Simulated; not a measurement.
Simulated. Plane-wave DFT: an element X is put into a periodic supercell of the crystal below and the atoms relax. X is one of the candidates, and is told by the neutral defect's formation energy over the elements (uncorrected), its moments where the run had spin, and its relaxed neighbours, eight at most.

```
cell
1.0
     3.2794    0.0000    0.0000
    -1.6397    2.8400    0.0000
     0.0000    0.0000    5.2932
Zn O
2 2
Direct
  0.6667 0.3333 0.5006
  0.3333 0.6667 0.0006
  0.6667 0.3333 0.8797
  0.3333 0.6667 0.3797
```

host atoms in supercell: 36
functional: PBE
wave cutoff: 420 eV
k mesh: 2, 2, 2
k shift: 0.5, 0.5, 0.5 mesh steps
gaussian smearing: 0.02 eV
start displacement: 0 angstrom
electrons started on: no chosen atoms
candidate elements: Al, Mn, Se, Sr, Nb, Bi
found formation energy: 2.833 eV
found largest move from host sites: 0.466 angstrom

```json
{"supercell vector": "A", "supercell times a (host cell vectors)": "-1", "supercell times b (host cell vectors)": "-2", "supercell times c (host cell vectors)": "-1"}
{"supercell vector": "B", "supercell times a (host cell vectors)": "-1", "supercell times b (host cell vectors)": "1", "supercell times c (host cell vectors)": "-1"}
{"supercell vector": "C", "supercell times a (host cell vectors)": "2", "supercell times b (host cell vectors)": "1", "supercell times c (host cell vectors)": "-1"}
```

| change element | change kind | change place a (host cell vectors) | change place b (host cell vectors) | change place c (host cell vectors) |
| --- | --- | --- | --- | --- |
| X | on O | 0.6667 | 1.3333 | -2.1203 |

| found neighbour element | found neighbour distance (angstrom) |
| --- | --- |
| Zn | 2.331 |
| Zn | 2.331 |
| Zn | 2.331 |
| Zn | 2.358 |

**Question.** Which element is X?

**Answer.** Se.

Caveats: the atoms kept the symmetry of the start, so a distorted state could lie lower; the supercell is small.

Run times: 4 timed runs behind this (inputs of 4 to 36 atoms) needed 1.6 to 46 s of wall time each, on 8 threads of Arm Neoverse V1. Of these: PBE single point (36 atoms), 4.7 s; PBE cell relaxation (4 atoms), 6.5 s; PBE relaxation (36 atoms), 46 s. Launch command: `dft run input.yaml --threads 8 --pin off --max-ram 16384MiB --backend cpu --events-out ev --progress --plain --runs-dir out`. Each time covers all that its run computed. The machines were shared, and the program was a development build.
